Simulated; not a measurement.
## Property card for NbRh

Theory: DFT r2SCAN, scalar-relativistic, plane waves, PAW.

Settings: cutoff 500 eV, Γ-centred mesh 10×14×10 on the computed 4-atom cell, Gaussian smearing of 0.10 eV; no spin polarisation.

The structure is relaxed at this level of theory with its symmetry kept. Whether it is the stable form of this composition wasn't checked.

```
Nb Rh
1.0
     4.57201    0.00000    0.00000
     0.00000    2.81310    0.00000
     0.00000    0.00000    4.89067
Nb Rh
2 2
Direct
  0.25000 0.00000 0.19931
  0.75000 0.00000 0.80069
  0.25000 0.50000 0.68855
  0.75000 0.50000 0.31145
```

| Item | Value |
| --- | --- |
| Space group | Pmma (No. 51) |
| Volume per atom | 106.1 bohr³ |
| Formation energy from the elements' standard states (uncorrected) | -0.426 eV/atom |
| Generalised Kohn–Sham band gap | none (metal) |
| Density of states at the Fermi level | 3.64 states/eV per cell |
| Löwdin character within 0.5 eV of the Fermi level | Nb 4d 64 %, Rh 4d 25 %, unprojected 4 % |
| Bader charges (e) | Nb (2 in the cell) 1.09, Rh (2 in the cell) -1.09 |

Timing: 3 timed runs behind this took 7.6 s to 4.1 min of wall time each, on 1 to 4 threads of Arm Neoverse V1 (where recorded). Among them: r2SCAN single point, 4.1 min on one thread. Some hosts were shared with other jobs. The program was a development build.
